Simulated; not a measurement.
## Does relaxation matter for the field gradients of AlAs with Fe replacing Al?

Start: a supercell of AlAs (zinc blende type, F-43m) built from a COD entry, with all atoms left at the host's positions.

Space group F-43m (No. 216); a = 16.9824 Å.

```
site  Wyckoff  site symmetry       x       y       z
  Fe       4a           -43m  0.0000  0.0000  0.0000
 Al2      48h            ..m  0.1667  0.0000  0.1667
 Al5      16e            .3m  0.3333  0.8333  0.1667
 Al9      16e            .3m  0.6667  0.6667  0.3333
Al15      24f           2.mm  0.5000  0.6667  0.5000
As28      16e            .3m  0.0833  0.9167  0.0833
As29      24g           2.mm  0.2500  0.9167  0.2500
As33      48h            ..m  0.5833  0.7500  0.4167
As41      16e            .3m  0.4167  0.5833  0.4167
As54       4c           -43m  0.7500  0.2500  0.7500
```

One atom of each set is listed; the run and its k-mesh use a cell of 54 atoms with edges of 12.01, 12.01, 12.01 Å.

Method: Kohn–Sham DFT, PBE, plane waves and PAW, scalar-relativistic, collinear spin, 420 eV cutoff, Γ-centred 2×2×2 k-points, Fermi–Dirac smearing 0.01 eV, cell charge -1. Start moments as typed (μB): 4 on each Fe, none on the rest.

The largest force at the start is 0.33 eV/Å. Relaxing the ions at fixed cell moves them by 0.048 Å at most (atom 30, As) and 0.022 Å rms.

```json
{"site": "Fe", "moved (Å)": "0.000", "first shell before": "4 As at 2.45 Å", "first shell after": "4 As at 2.40 Å", "V_zz before (10²¹ V/m²)": "0.00", "η before": "–"}
{"site": "Al2", "moved (Å)": "0.036", "first shell before": "4 As at 2.45 Å", "first shell after": "4 As at 2.43–2.46 Å", "V_zz before (10²¹ V/m²)": "-0.39", "η before": "0.30"}
{"site": "Al5", "moved (Å)": "0.009", "first shell before": "4 As at 2.45 Å", "first shell after": "4 As at 2.45–2.46 Å", "V_zz before (10²¹ V/m²)": "0.11", "η before": "0.00"}
{"site": "Al9", "moved (Å)": "0.006", "first shell before": "4 As at 2.45 Å", "first shell after": "4 As at 2.45–2.46 Å", "V_zz before (10²¹ V/m²)": "0.085", "η before": "0.00"}
{"site": "Al15", "moved (Å)": "0.009", "first shell before": "4 As at 2.45 Å", "first shell after": "4 As at 2.45–2.46 Å", "V_zz before (10²¹ V/m²)": "-0.062", "η before": "0.79"}
{"site": "As28", "moved (Å)": "0.048", "first shell before": "1 Fe at 2.45 Å, 3 Al at 2.45 Å", "first shell after": "1 Fe at 2.40 Å, 3 Al at 2.43 Å", "V_zz before (10²¹ V/m²)": "-6.64", "η before": "0.00"}
{"site": "As29", "moved (Å)": "0.007", "first shell before": "4 Al at 2.45 Å", "first shell after": "4 Al at 2.45 Å", "V_zz before (10²¹ V/m²)": "-1.32", "η before": "0.43"}
{"site": "As33", "moved (Å)": "0.009", "first shell before": "4 Al at 2.45 Å", "first shell after": "4 Al at 2.45–2.46 Å", "V_zz before (10²¹ V/m²)": "0.75", "η before": "0.24"}
{"site": "As41", "moved (Å)": "0.001", "first shell before": "4 Al at 2.45 Å", "first shell after": "4 Al at 2.46 Å", "V_zz before (10²¹ V/m²)": "-0.077", "η before": "0.00"}
```

Task: What are V_zz and η after the relaxation?

Result: 

| site | V_zz after | η after | change of V_zz |
| --- | --- | --- | --- |
| Fe | 0.00 | – | 0.00 |
| Al2 | -0.58 | 0.26 | -0.19 |
| Al5 | 0.14 | 0.00 | +0.03 |
| Al9 | 0.091 | 0.00 | +0.01 |
| Al15 | 0.13 | 0.93 | – |
| As28 | -6.25 | 0.00 | +0.39 |
| As29 | 0.51 | 0.69 | – |
| As33 | 0.40 | 0.87 | -0.35 |
| As41 | -0.018 | 0.00 | +0.06 |

The largest change of V_zz along a kept axis is on As28, from -6.64 to -6.25. The whole tensor moves most on As29, by 0.89 along its most changed direction. In per cent, |V_zz| changes by -6 on As (all sites that start above 2). Where |V_zz| stays above 0.1 and the axes keep their order, η moves most on As33, from 0.24 to 0.87. On As29, Al15 the largest principal value lies along another axis in the second run, so the two V_zz can't be compared directly. Other sites without a gradient aren't listed.

The defect repeats with the cell of 54 atoms, so it feels its images: sites between two images don't show the values beside a lone defect, and zeros or small values of η there can come from the images' arrangement. A uniform background compensates the cell's charge. The defect cell has no gap above 0.1 eV on its mesh, so the values can hang on the smearing and the k-mesh.
Before: The neighbours have not yet relaxed around the defect (largest force 0.33 eV/Å), so a real crystal will differ.
After: The relaxation keeps the site symmetry -43m of the start, so the impurity can't leave its site; a distortion that would localise the partly filled state isn't explored.

Timing: of two timed runs behind this (inputs of 54 atoms), the shorter took 2.3 min of wall time and the longer 4.4 min, on 4 threads of Arm Neoverse V1. Launch command: `dft run input.yaml --threads 4 --pin off --max-ram 10240MiB --backend cpu --events-out ev --progress --plain --runs-dir out`. The machines were shared, and the program was a development build.
